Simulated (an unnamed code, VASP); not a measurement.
One calculation of TiH2, two programs

```xyz
3
Lattice="-1.5639 1.5639 2.0899 1.5639 -1.5639 2.0899 1.5639 1.5639 -2.0899" Properties=species:S:1:pos:R:3 pbc="T T T"
Ti    0.0000    0.0000    0.0000
H     1.5639    0.0000    1.0450
H     0.0000    1.5639    1.0450
```

Change from the starting cell: volume scaled by 0.94.

Alike in both runs: task single point; functional PBE; k mesh 12 × 12 × 12; occupations fermi-dirac, width 0.05 eV; no spin polarisation.

|  | VASP | unnamed code |
| --- | --- | --- |
| version | VASP 6.6.1 | unnamed code |
| potentials or method | VASP PAW PBE potentials, release 64 (Ti_sv, H) | unnamed-code PAW |
| plane-wave cutoff (eV) | 520 | 420 |
| valence electrons in the cell | 14 | 14 |

VASP gave:

```
gap on the k mesh at the Fermi level (eV)       : none
pressure (GPa)                                  : 8.5
largest component of the traceless stress (GPa) : 0.71
```

Q: What did the unnamed code give for the same quantities?

A: gap on the k mesh at the Fermi level (eV): none; pressure (GPa): 8.6; largest component of the traceless stress (GPa): 0.70.

A gap of «none» marks a metal or a gap that the smearing closes.

Run times:

- unnamed code: 2.2 s of wall time on 1 thread of an Intel Xeon at 2.3 GHz, started by `dft run input.yaml --threads 1 --pin off --max-ram 3584MiB --backend cpu --events-out ev --progress --plain --runs-dir out`.

Each run was timed once on a host shared with other jobs, which can slow it. A time includes anything else that the run computed. The unnamed code was a development build. These times show the scale of the cost.
